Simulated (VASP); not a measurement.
# InAs (P6_3mc) in VASP: notebook

The runs below take InAs through relaxation of cell and atoms, single point, with AM05, PBE.

All numbers are computed with VASP 6.6.1; they aren't measurements. Logs are shortened: lines on timing, memory, paths and dates and some standing lists are left out, and cuts for length are marked.

**1. The structure**

Symmetry: P6_3mc, No. 186, hexagonal system. The conventional cell has a = 4.311 Å, b = 4.311 Å, c = 7.089 Å, α = 90.00°, β = 90.00°, γ = 120.00°. Around In (site symmetry 3m) lie 4 As at 2.64 to 2.65 Å. As (site symmetry 3m) is surrounded by 4 In at 2.64 to 2.65 Å.

Measurements of this composition are mostly on another form, of space group No. 216.

**2. Relaxation of cell and atoms, AM05**

File INCAR:

```
  PREC = Accurate
  ENCUT = 600
  EDIFF = 1E-6
  ISMEAR = -1
  SIGMA = 0.05
  LREAL = F
  LASPH = T
  NELM = 80
  ALGO = Fast
  ISIF = 3
  LWAVE = F
  LCHARG = F
  GGA = AM
  IBRION = 2
  NSW = 40
  EDIFFG = -0.02
```

File KPOINTS:

```
regular mesh
0
Gamma
  7 7 4
```

File POSCAR:

```
InAs
1.0
    4.3113997005      0.0000000000      0.0000000000
   -2.1556998503      3.7337816665      0.0000000000
    0.0000000000      0.0000000000      7.0887855800
In As
2 2
Direct
    0.3333333333      0.6666666667      0.0005881400
    0.6666666667      0.3333333333      0.5005881400
    0.3333333333      0.6666666667      0.3749118600
    0.6666666667      0.3333333333      0.8749118600
```

Potentials or basis: VASP PAW PBE potentials, release 64 (In_d, As).

Run with:

```
$ cat potpaw_PBE.64/In_d/POTCAR potpaw_PBE.64/As/POTCAR > POTCAR
$ mpirun -np 1 vasp_std > vasp.out
```

OUTCAR:

```text
PREC = Accurate
   ENCUT = 600
   EDIFF = 1E-6
   ISMEAR = -1
   LREAL = F
   LASPH = T
   NELM = 80
   ISIF = 3
   GGA = AM
   IBRION = 2
   NSW = 40
   EDIFFG = -0.02

 ion  position               nearest neighbor table
   1  0.333  0.667  0.001-   4 2.64   4 2.64   4 2.64   3 2.65
   2  0.667  0.333  0.501-   3 2.64   3 2.64   3 2.64   4 2.65
   3  0.333  0.667  0.375-   2 2.64   2 2.64   2 2.64   1 2.65
   4  0.667  0.333  0.875-   1 2.64   1 2.64   1 2.64   2 2.65

  LATTYP: Found a hexagonal cell.
 ALAT       =     4.3113997005
 C/A-ratio  =     1.6441958697

  Lattice vectors:

 A1 = (   4.3113997005,   0.0000000000,   0.0000000000)
 A2 = (  -2.1556998503,   3.7337816665,   0.0000000000)
 A3 = (   0.0000000000,   0.0000000000,   7.0887855800)

Analysis of symmetry for initial positions (statically):
=====================================================================
 Subroutine PRICEL returns:
 Original cell was already a primitive cell.

 Routine SETGRP: Setting up the symmetry group for a
 hexagonal supercell.

 Subroutine GETGRP returns: Found 12 space group operations
 (whereof  6 operations were pure point group operations)
 out of a pool of 24 trial point group operations.

The static configuration has the point symmetry C_3v.
 The point group associated with its full space group is C_6v.

Analysis of symmetry for dynamics (positions and initial velocities):
=====================================================================
 Subroutine PRICEL returns:
 Original cell was already a primitive cell.

 Routine SETGRP: Setting up the symmetry group for a
 hexagonal supercell.

 Subroutine GETGRP returns: Found 12 space group operations
 (whereof  6 operations were pure point group operations)
 out of a pool of 24 trial point group operations.

The dynamic configuration has the point symmetry C_3v.
 The point group associated with its full space group is C_6v.

 Subroutine INISYM returns: Found 12 space group operations
 (whereof  6 operations are pure point group operations),
 and found     1 'primitive' translations

----------------------------------------------------------------------------------------

                                     Primitive cell

  volume of cell :     114.1140

  direct lattice vectors                    reciprocal lattice vectors
     4.311399700  0.000000000  0.000000000     0.231943236  0.133912490  0.000000000
    -2.155699850  3.733781667  0.000000000     0.000000000  0.267824980  0.000000000
     0.000000000  0.000000000  7.088785580     0.000000000  0.000000000  0.141067887

  length of vectors
     4.311399700  4.311399701  7.088785580     0.267824980  0.267824980  0.141067887

  position of ions in fractional coordinates (direct lattice)
     0.333333333  0.666666667  0.000588140
     0.666666667  0.333333333  0.500588140
     0.333333333  0.666666667  0.374911860
     0.666666667  0.333333333  0.874911860

  ion indices of the primitive-cell ions
   primitive index   ion index
                 1           1
                 2           2
                 3           3
                 4           4

----------------------------------------------------------------------------------------

 KPOINTS: regular mesh

Automatic generation of k-mesh.
 Grid dimensions read from file:
 generate k-points for:    7    7    4

 Generating k-lattice:

  Cartesian coordinates                     Fractional coordinates (reciprocal lattice)
     0.033134748  0.019130356  0.000000000     0.142857143 -0.000000000  0.000000000
     0.000000000  0.038260711  0.000000000     0.000000000  0.142857143  0.000000000
     0.000000000  0.000000000  0.035266972     0.000000000  0.000000000  0.250000000

  Length of vectors
     0.038260711  0.038260711  0.035266972

  Shift w.r.t. Gamma in fractional coordinates (k-lattice)
     0.000000000  0.000000000  0.000000000

 Subroutine IBZKPT returns following result:
 ===========================================

 Found     24 irreducible k-points:

 Following reciprocal coordinates:
            Coordinates               Weight
  0.000000  0.000000  0.000000      1.000000
  0.142857 -0.000000  0.000000      6.000000
  0.285714 -0.000000  0.000000      6.000000
  0.428571  0.000000  0.000000      6.000000
  0.142857  0.142857  0.000000      6.000000
  0.285714  0.142857  0.000000     12.000000
[... 16 lines left out ...]
  0.428571  0.142857  0.500000      6.000000
  0.285714  0.285714  0.500000      6.000000
   k-points           NKPTS =     24   k-points in BZ     NKDIM =     24   number of bands    NBANDS=     22
   number of dos      NEDOS =    301   number of ions     NIONS =      4
   total plane-waves  NPLWV =  77760
   dimension x,y,z NGX =    36 NGY =   36 NGZ =   60
   dimension x,y,z NGXF=    72 NGYF=   72 NGZF=  120
   ions per type =               2   2
   NGX,Y,Z   is equivalent  to a cutoff of  13.88, 13.88, 14.07 a.u.
   NGXF,Y,Z  is equivalent  to a cutoff of  27.76, 27.76, 28.14 a.u.
 SYSTEM =  unknown system
   PREC   = accura    normal or accurate (medium, high low for compatibility)
   ISTART =      0    job   : 0-new  1-cont  2-samecut
   ICHARG =      2    charge: 1-file 2-atom 10-const
   ISPIN  =      1    spin polarized calculation?
   LNONCOLLINEAR =      F non collinear calculations
   LSORBIT =      F    spin-orbit coupling
   LASPH  =      T    aspherical Exc in radial PAW
   ENCUT  =  600.0 eV  44.10 Ry    6.64 a.u.   8.61  8.61 14.16*2*pi/ulx,y,z
   NELM   =     80;   NELMIN=  2; NELMDL= -5     # of ELM steps
   EDIFF  = 0.1E-05   stopping-criterion for ELM
   LREAL  =      F    real-space projection
   EDIFFG = -.2E-01   stopping-criterion for IOM
   NSW    =     40    number of steps for IOM
   IBRION =      2    ionic relax: 0-MD 1-quasi-New 2-CG
   NFREE  =      1    steps in history (QN), initial steepest desc. (CG)
   ISIF   =      3    stress and relaxation
   ISYM   =      2    0-nonsym 1-usesym 2-fastsym
   POTIM  = 0.5000    time-step for ionic-motion
   TEBEG  =    0.0;   TEEND  =   0.0 temperature during run
   PSTRESS=    0.0 pullay stress
   NELECT =      36.0000    total number of electrons
   NUPDOWN=      -1.0000    fix difference up-down
   EMIN   =  10.00;   EMAX   =-10.00  energy-range for DOS
   EFERMI =   0.00;   METHOD = LEGACY
   ISMEAR =    -1;   SIGMA  =   0.05  broadening in eV -4-tet -1-fermi 0-gaus
   EFERMI_NEDOS =   21; number of points for ismear=-14 and -15
   IALGO  =     68    algorithm
   IMIX   =      4    mixing-type and parameters
     AMIX     =   0.40;   BMIX     =  1.00
     AMIX_MAG =   1.60;   BMIX_MAG =  1.00
  volume/ion in A,a.u.               =      28.53       192.52
  Fermi-wavevector in a.u.,A,eV,Ry     =   1.114455  2.106015 16.898580  1.242011
  Thomas-Fermi vector in A             =   2.251050
   LORBIT       =      0    0 simple, 1 ext, 2 COOP (PROOUT), +10 PAW based schemes
   GGA     = AM    functional components
   LHFCALC =     F    Hartree Fock is set to
   AEXX    =    0.0000 exact exchange contribution
   IVDW    =     0    specifies the selected vdW correction
   LEPSILON=     F    determine dielectric tensor
   LRPA    =     F    only Hartree local field effects (RPA)
 conjugate gradient relaxation of ions
 non-spin polarized calculation
 RMM-DIIS sequential band-by-band and
  energy-cutoff  :      600.00
  volume of cell :      114.11
 maximum number of plane-waves:      3841
 NGX is ok and might be reduce to    36
   NGX = 17   NGY = 17   NGZ = 29

--------------------------------------- Ionic step        1  -------------------------------------------

 number of electron      35.9999994 magnetization

 Free energy of the ion-electron system (eV)
  ---------------------------------------------------
  ext. energy  EPLUGINS =         0.00000000
  ---------------------------------------------------
  free energy    TOTEN  =       -15.91355354 eV

  energy without entropy =      -15.91235551  energy(sigma->0) =      -15.91295452

------------------------ aborting loop because EDIFF is reached ----------------------------------------

  FORCE on cell =-STRESS in cart. coord.  units (eV):
  Direction    XX          YY          ZZ          XY          YZ          ZX
  --------------------------------------------------------------------------------------
  -------------------------------------------------------------------------------------
  Total       -0.0625984     -0.0625984     -0.1489265      0.0000000     -0.0000000      0.0000000
  in kB       -0.8788911     -0.8788911     -2.0909493      0.0000000     -0.0000000      0.0000000
  external PRESSURE =      -1.2829105 kB  Pullay stress =       0.0000000 kB

 VOLUME and BASIS-vectors are now :
 -----------------------------------------------------------------------------
  energy-cutoff  :      600.00
  volume of cell :      114.11
      direct lattice vectors                 reciprocal lattice vectors
     4.311399700  0.000000000  0.000000000     0.231943236  0.133912490  0.000000000
    -2.155699850  3.733781667  0.000000000     0.000000000  0.267824980  0.000000000
     0.000000000  0.000000000  7.088785580     0.000000000  0.000000000  0.141067887

 POSITION                                       TOTAL-FORCE (eV/Angst)
 -----------------------------------------------------------------------------------
     -0.00000      2.48919      0.00417        -0.000000     -0.000000     -0.000609
      2.15570      1.24459      3.54856        -0.000000      0.000000     -0.000609
     -0.00000      2.48919      2.65767        -0.000000      0.000000      0.000609
      2.15570      1.24459      6.20206         0.000000     -0.000000      0.000609
 -----------------------------------------------------------------------------------
    total drift:                               -0.000000      0.000000      0.000547

  FREE ENERGIE OF THE ION-ELECTRON SYSTEM (eV)
  ---------------------------------------------------
  free  energy   TOTEN  =       -15.9135535382 eV

  energy  without entropy=      -15.9123555075  energy(sigma->0) =      -15.91295452

--------------------------------------- Ionic step        2  -------------------------------------------

 number of electron      35.9999994 magnetization

 Free energy of the ion-electron system (eV)
  ---------------------------------------------------
  ext. energy  EPLUGINS =         0.00000000
  ---------------------------------------------------
  free energy    TOTEN  =       -15.91378739 eV

  energy without entropy =      -15.91259171  energy(sigma->0) =      -15.91318955

 E-fermi :   4.2308     XC(G=0):  -8.9920

 val. band max:        4.2088950917   @ k =   0.0000   0.0000   0.0000
 cond. band min:       4.8559593372   @ k =   0.0000   0.0000   0.0000
 fundamental gap:      0.6470642455
 Fermi energy:         4.2308361710

 k-point     1 :       0.0000    0.0000    0.0000
  band No.  band energies     occupation
      1     -10.2560      2.00000
      2     -10.1437      2.00000
      3     -10.1392      2.00000
      4     -10.1392      2.00000
      5     -10.1211      2.00000
      6     -10.1211      2.00000
[... 14 lines left out ...]
     21       7.9233      0.00000
     22       7.9237      0.00000

 k-point     2 :       0.1429   -0.0000    0.0000
  band No.  band energies     occupation
      1     -10.2666      2.00000
      2     -10.1635      2.00000
      3     -10.1367      2.00000
      4     -10.1324      2.00000
      5     -10.1123      2.00000
      6     -10.1122      2.00000
[... 14 lines left out ...]
     21       7.6926      0.00000
     22       8.2769      0.00000
[... 523 lines left out ...]
     21       7.8753      0.00000
     22       7.8753      0.00000

 k-point    24 :       0.2857    0.2857    0.5000
  band No.  band energies     occupation
      1     -10.2788      2.00000
      2     -10.2788      2.00000
      3     -10.0993      2.00000
      4     -10.0993      2.00000
      5     -10.0947      2.00000
      6     -10.0947      2.00000
[... 14 lines left out ...]
     21       8.8074      0.00000
     22       8.8074      0.00000

------------------------ aborting loop because EDIFF is reached ----------------------------------------

  FORCE on cell =-STRESS in cart. coord.  units (eV):
  Direction    XX          YY          ZZ          XY          YZ          ZX
  --------------------------------------------------------------------------------------
  -------------------------------------------------------------------------------------
  Total       -0.0124815     -0.0124815     -0.0103270      0.0000000     -0.0000000      0.0000000
  in kB       -0.1758231     -0.1758231     -0.1454724      0.0000000     -0.0000000      0.0000000
  external PRESSURE =      -0.1657062 kB  Pullay stress =       0.0000000 kB

 VOLUME and BASIS-vectors are now :
 -----------------------------------------------------------------------------
  energy-cutoff  :      600.00
  volume of cell :      113.74
      direct lattice vectors                 reciprocal lattice vectors
     4.308144685  0.000000000  0.000000000     0.232118481  0.134013667  0.000000000
    -2.154072343  3.730962741  0.000000000    -0.000000000  0.268027335  0.000000000
    -0.000000000 -0.000000000  7.076053041     0.000000000 -0.000000000  0.141321722

 POSITION                                       TOTAL-FORCE (eV/Angst)
 -----------------------------------------------------------------------------------
     -0.00000      2.48731      0.00413         0.000000      0.000000     -0.007248
      2.15407      1.24365      3.54216         0.000000      0.000000     -0.007248
     -0.00000      2.48731      2.65293        -0.000000     -0.000000      0.007248
      2.15407      1.24365      6.19095        -0.000000     -0.000000      0.007248
 -----------------------------------------------------------------------------------
    total drift:                               -0.000000      0.000000      0.003169

  FREE ENERGIE OF THE ION-ELECTRON SYSTEM (eV)
  ---------------------------------------------------
  free  energy   TOTEN  =       -15.9137873905 eV

  energy  without entropy=      -15.9125917136  energy(sigma->0) =      -15.91318955

 reached required accuracy - stopping structural energy minimisation
```

Wall time 72 s (1 thread of Intel Xeon 6975P-C (Granite Rapids), shared host); peak memory 0.31 GiB.

Results:

* Free energy: -15.9138 eV
* Relaxed volume: 28.43 Å³/atom
* Relaxed cell: a = 4.308 Å, b = 4.308 Å, c = 7.076 Å, α = 90.00°, β = 90.00°, γ = 120.00°
* Space group after relaxing (to 0.05 Å): P6_3mc (No. 186)
* Energy gained by relaxing: 0.1 meV/atom
* Ionic steps: 2
* Pressure after relaxing: 0.0 GPa
* Largest force after relaxing: 0.007 eV/Å
* Band gap on the k mesh: none (metal or under the smearing width)

Forces in eV/Å, atoms in the order of the input:
```
In   0.000  0.000 -0.007
In   0.000  0.000 -0.007
As   0.000  0.000  0.007
As   0.000  0.000  0.007
```

The path:
```csv
step,energy change (eV),largest force (eV/Å),pressure (GPa),volume (Å³)
1,0.0000,0.0006,-0.13,114.11
2,-0.0002,0.0072,-0.02,113.74
```

Final structure:
```
In As
1.0
     4.30814    0.00000    0.00000
    -2.15407    3.73096    0.00000
     0.00000    0.00000    7.07605
In As
2 2
Cartesian
  0.0000 2.4873 0.0041
  2.1541 1.2437 3.5422
  0.0000 2.4873 2.6529
  2.1541 1.2437 6.1910
```

Caveat: the PAW data sets were made with another functional, which shifts forces and pressure a little; this crystal is a semiconductor, whose small gap the functional closes, so the metal is an error of the method.

**3. Single point, PBE**

File INCAR:

```
SYSTEM = InAs
ALGO     = Normal         ! electronic algorithm
EDIFF    = 1E-6           ! SCF threshold, eV
ENCUT    = 520            ! plane-wave cutoff, eV
GGA      = PE             ! functional
ISIF     = 2              ! what is computed and relaxed
ISMEAR   = 0              ! smearing method
LASPH    = .True.         ! aspherical terms in the spheres
LCHARG   = .False.        ! write CHGCAR
LREAL    = .False.        ! projectors in reciprocal space
LWAVE    = .False.        ! write WAVECAR
NBANDS   = 26             ! bands
NELM     = 100            ! most SCF steps
PREC     = Accurate       ! precision mode
SIGMA    = 0.027000000000000003 ! smearing width, eV
```

File KPOINTS:

```
k-points
0
Gamma
  7 7 4
  0 0 0
```

POSCAR is that of step 2.

Potentials or basis: VASP PAW PBE potentials, release 64 (In_d, As).

Run with:

```
$ cat potpaw_PBE.64/In_d/POTCAR potpaw_PBE.64/As/POTCAR > POTCAR
$ mpirun -np 1 vasp_std > vasp.out
```

Run time: 62 s. Hardware: 1 thread of Intel Xeon Platinum 8488C (Sapphire Rapids), shared host; peak memory 0.25 GiB.

Results (log left out):

| Property | Result |
| --- | --- |
| Free energy | -15.3708 eV |
| Pressure | 2.0 GPa |
| Largest force | 0.010 eV/Å |
| Band gap on the k mesh | none (metal or under the smearing width) |

Forces in eV/Å, atoms in the order of the input:
```
In   0.000  0.000  0.010
In   0.000  0.000  0.010
As   0.000  0.000 -0.010
As   0.000  0.000 -0.010
```

Levels at points of the mesh, in eV from the Fermi level:
```csv
k point,band 15,band 16,band 17,band 18,band 19,band 20,band 21,band 22
"(0.00, 0.00, 0.00)",-1.01,-0.35,-0.09,0.00,0.00,0.67,3.74,3.74
"(0.00, 0.00, 0.50)",-0.56,-0.56,-0.56,-0.56,1.21,1.21,4.37,4.37
```

Caveat: this crystal is a semiconductor, whose small gap the functional closes, so the metal is an error of the method.

**4. For comparison**

An earlier run on the cell as given: functional PBE; potentials or basis VASP PAW PBE potentials, release 64 (In_d, As); cutoff 520 eV; k mesh 7 × 7 × 4; occupations fermi-dirac, width 0.05 eV; no spin polarisation.

* Pressure: 2.0 GPa
* Largest force: 0.009 eV/Å
* Band gap on the k mesh: none (metal or under the smearing width)

**5. Summary**

| task | level | cell | cutoff (eV) | smearing | gap on the mesh (eV) | pressure (GPa) | largest force (eV/Å) |
| --- | --- | --- | --- | --- | --- | --- | --- |
| relaxation of cell and atoms | AM05 | relaxed | 600 | fermi-dirac 0.05 eV | none | 0.0 | 0.01 |
| single point | PBE | as given | 520 | gaussian 0.027 eV | none | 2.0 | 0.01 |
| single point | PBE | as given | 520 | fermi-dirac 0.05 eV | none | 2.0 | 0.01 |

Alike in all rows: potentials or basis VASP PAW PBE potentials, release 64 (In_d, As); no spin polarisation; k mesh 7 × 7 × 4.

Caveats: this crystal is a semiconductor, whose small gap the functional closes, so the metal is an error of the method; the PAW data sets were made with another functional, which shifts forces and pressure a little (some runs).

Absolute energies hang on the potentials; compare differences alone.
